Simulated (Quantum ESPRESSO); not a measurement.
**SrBi3 under changes of volume**

One of the cells (32.239 Å³/atom); the others are scaled copies at fixed shape and fractional positions:

```xyz
4
Lattice="5.0522 0.0000 0.0000 0.0000 5.0522 0.0000 0.0000 0.0000 5.0522" Properties=species:S:1:pos:R:3 pbc="T T T"
Bi    0.0000    2.5261    2.5261
Bi    2.5261    0.0000    2.5261
Bi    2.5261    2.5261    0.0000
Sr    0.0000    0.0000    0.0000
```

The cell is a database's computed one.

* Program: Quantum ESPRESSO 7.5
* Functional: PBE
* Dispersion: rVV10
* Potentials or basis: PseudoDojo 0.4.1 SR PBE standard
* Cutoff: 925 eV
* Density cutoff: 3701 eV
* k mesh: 5 × 5 × 5
* Occupations: fermi-dirac, width 0.05 eV
* Spin: no spin polarisation

| volume (Å³/atom) | energy over the lowest point (meV/atom) | pressure (GPa) |
| --- | --- | --- |
| 30.305 | 4.44 | 1.7 |
| 30.950 | 0.11 | 0.5 |
| 31.595 | 0.00 | -0.4 |
| 32.239 | 3.66 | -1.3 |
| 32.884 | ? | ? |
| 33.529 | 20.72 | -2.8 |
| 34.174 | 33.44 | -3.5 |

**Question.** What does the run at 32.884 Å³/atom give?

**Answer.** Energy over the lowest point 10.69 meV/atom; pressure -2.1 GPa.

Worked out: A Birch-Murnaghan fit of order 3 (a polynomial in V^(-2/3)) to the other rows has its minimum at 31.29 Å³/atom with B0 = V·E''(V) = 48 GPa and B' = 4.5. It gives 10.69 meV/atom at 32.884 Å³/atom, against the run's 10.69, and -dE/dV = -2.1 GPa, against -2.1.

Energies are extrapolated to zero smearing.

Caveats: rVV10's parameter b was fitted to another functional; pairwise dispersion overbinds metals, which lowers pressure and volume.

Cost: 7 timed runs behind this (inputs of 4 atoms) needed 37 to 52 s of wall time each (median 48 s), on one thread of Arm Neoverse V2. Launch command: `OMP_NUM_THREADS=1 pw.x -in pw.in > pw.out`. The hosts were shared with other jobs.
